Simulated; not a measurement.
LaS:

```
La S
1.0
     0.00000    2.92700    2.92700
     2.92700    0.00000    2.92700
     2.92700    2.92700    0.00000
La S
1 1
Direct
  0.00000 0.00000 0.00000
  0.50000 0.50000 0.50000
```

Program: an electronic-structure code. Alike in all runs: potentials or basis built-in PAW; cell as given; k mesh 8 × 8 × 8; cutoff (eV) 420; smearing fermi-dirac 0.05 eV. Hardware: 2 threads of AMD EPYC 7R13 Processor (Zen 3), on a shared host.

Problem. Order these runs on this cell by their wall time, lowest first.
A. task band structure; level LDA; spin off; points for each segment of the path 14
B. task band structure; level PBEsol; spin SOC, no magnetisation; points for each segment of the path 14
C. task density of states; level PBEsol; spin off

Solution. C (1.3 s), A (2.9 s), B (22 s).

Caveats: spin-orbit coupling is left out, which moves the levels of the heavy elements (some runs).
